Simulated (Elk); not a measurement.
## Sb: equation of state with LDA

The system is Sb.

```
Sb
1.0
     2.15420    1.24373    3.75800
    -2.15420    1.24373    3.75800
     0.00000   -2.48746    3.75800
Sb
2
Direct
  0.76651 0.76651 0.76651
  0.23349 0.23349 0.23349
```

```
Program             : Elk 11.2.3 (patched build)
Task                : equation of state
Functional          : LDA
Potentials or basis : APW+lo converged
rgkmax              : 10
k mesh              : 8 × 8 × 8
Occupations         : fermi-dirac, width 0.05 eV
Spin                : no spin polarisation
Muffin-tin radii    : Sb 2.58 bohr
gmaxvr              : 20
lmaxapw             : 10
lmaxo               : 10
nrmtscf             : 1.5
nxlo                : 2
lorbcnd             : yes
nempty              : 8
epspot              : 1e-06
epsengy             : 1e-05
maxscl              : 120
tforce              : yes
```

```json
{
  "Equilibrium volume": "29.61 Å³/atom",
  "Bulk modulus at fixed shape and positions": "60 GPa",
  "Pressure derivative of the bulk modulus": "4.5"
}
```

Energy against volume, from the lowest point:
| volume (Å³/atom) | energy (meV/atom) |
| --- | --- |
| 28.393 | 10.16 |
| 28.998 | 2.47 |
| 29.602 | 0.00 |
| 30.206 | 2.20 |
| 30.810 | 8.53 |
| 31.414 | 18.58 |
| 32.018 | 31.98 |

All runs of the series together: 23 min on 2 threads of Arm Neoverse N1, on a shared host.

Caveat: the cell was scaled at fixed shape and fractional positions, which overstates the stiffness of a crystal with free parameters, most of all of layers and chains. Spin-orbit coupling is left out, which matters for the levels of Sb.
